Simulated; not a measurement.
LiBr: ab initio molecular dynamics

The calculation used an electronic-structure code, DFT PBE, scalar-relativistic, plane waves, PAW. Cutoff 420 eV, shifted (0.5, 0.5, 0.5 steps) 2×2×2 k-points, Fermi–Dirac smearing of 0.16 eV. The mesh is coarse. No spin polarisation.

16 atoms, starting at 1.06 times the perfect crystal's volume (space group P6_3mc, not the usual structure, the cell as given, not relaxed at this level); constant energy, velocities drawn at 1800 K, fixed cell; 56 steps of 3 fs. The run is short and not equilibrated. The time step is on the long side.

First frame:

```yaml
crystal:
  lattice:
    - [2.11053, -3.65555, -6.82457]
    - [2.11053, -3.65555, 6.82457]
    - [-8.44213, 0.00000, 0.00000]
  atoms:
    - { symbol: Li, position: [0.89490, 0.77177, 0.16667] }
    - { symbol: Li, position: [0.39490, 0.27177, 0.16667] }
    - { symbol: Li, position: [0.89490, 0.77177, 0.66667] }
    - { symbol: Li, position: [0.39490, 0.27177, 0.66667] }
    - { symbol: Li, position: [0.97823, 0.35510, 0.33333] }
    - { symbol: Li, position: [0.47823, 0.85510, 0.33333] }
    - { symbol: Li, position: [0.97823, 0.35510, 0.83333] }
    - { symbol: Li, position: [0.47823, 0.85510, 0.83333] }
    - { symbol: Br, position: [0.08427, 0.58239, 0.16667] }
    - { symbol: Br, position: [0.58427, 0.08239, 0.16667] }
    - { symbol: Br, position: [0.08427, 0.58239, 0.66667] }
    - { symbol: Br, position: [0.58427, 0.08239, 0.66667] }
    - { symbol: Br, position: [0.66761, 0.66573, 0.33333] }
    - { symbol: Br, position: [0.16761, 0.16573, 0.33333] }
    - { symbol: Br, position: [0.66761, 0.66573, 0.83333] }
    - { symbol: Br, position: [0.16761, 0.16573, 0.83333] }
```

* Mean temperature over the second half: 673 K
* Mean pressure over the second half (kinetic part included): 0.5 GPa
* Mean potential energy above the perfect crystal (as given, at volume ratio 1; besides heat the difference comes from the volume, 6 % larger; its own run had another smearing, without effect beside its gap): 136 meV/atom
* Drift of the conserved energy over the run: 0.31 meV/atom
* Mean-square drift of Br from first to last step (mean shift of all atoms removed): 0.33 Å²
* Mean-square drift of Li from first to last step (mean shift of all atoms removed): 0.43 Å²

Pair distribution functions g(r), second half of the run, up to half the cell's height:

| r (Å) | Br-Li | Li-Li |
| --- | --- | --- |
| 2.05 | 0.0 | 0.0 |
| 2.15 | 0.4 | 0.0 |
| 2.25 | 0.9 | 0.0 |
| 2.35 | 2.5 | 0.0 |
| 2.45 | 4.1 | 0.0 |
| 2.55 | 5.5 | 0.0 |
| 2.65 | 3.0 | 0.0 |
| 2.75 | 2.3 | 0.0 |
| 2.85 | 2.0 | 0.1 |
| 2.95 | 1.6 | 0.3 |
| 3.05 | 0.8 | 0.2 |
| 3.15 | 0.6 | 0.2 |

Along the run (potential energy from its first value; pressure with the kinetic part):

| t (fs) | T (K) | ΔE_pot (meV/atom) | P (GPa) |
| --- | --- | --- | --- |
| 0.0 | 1800 | 0.0 | 0.5 |
| 6.0 | 1699 | 12.3 | 0.6 |
| 12.0 | 1428 | 45.4 | 1.1 |
| 18.0 | 1107 | 84.6 | 1.5 |
| 24.0 | 900 | 109.7 | 1.8 |
| 30.0 | 837 | 117.2 | 1.8 |
| 36.0 | 826 | 118.4 | 1.8 |
| 42.0 | 825 | 118.6 | 1.6 |
| 48.0 | 843 | 116.4 | 1.4 |
| 54.0 | 869 | 113.2 | 1.2 |
| 60.0 | 873 | 112.7 | 1.0 |
| 66.0 | 851 | 115.4 | 0.9 |
| 72.0 | 828 | 118.2 | 0.8 |
| 78.0 | 827 | 118.4 | 0.7 |
| 84.0 | 838 | 117.0 | 0.6 |
| 90.0 | 837 | 117.1 | 0.5 |
| 96.0 | 799 | 121.6 | 0.5 |
| 102.0 | 712 | 132.2 | 0.6 |
| 108.0 | 614 | 144.2 | 0.6 |
| 114.0 | 581 | 148.2 | 0.6 |
| 120.0 | 619 | 143.5 | 0.5 |
| 126.0 | 667 | 137.7 | 0.4 |
| 132.0 | 689 | 135.0 | 0.3 |
| 138.0 | 687 | 135.3 | 0.3 |
| 144.0 | 655 | 139.1 | 0.4 |
| 150.0 | 596 | 146.3 | 0.5 |
| 156.0 | 556 | 151.3 | 0.6 |
| 162.0 | 598 | 146.1 | 0.6 |
| 168.0 | 694 | 134.4 | 0.5 |

Wall time of the runs with 16 atoms in the input: PBE single point, 2 s; PBE dynamics run, 87 s. They ran on 4 threads (processor not recorded). Launch command: `dft run input.yaml --threads 4 --pin off --max-ram 5120MiB --backend cpu --events-out ev --progress --plain --runs-dir out`. Each time covers all that its run computed. The program was a development build.
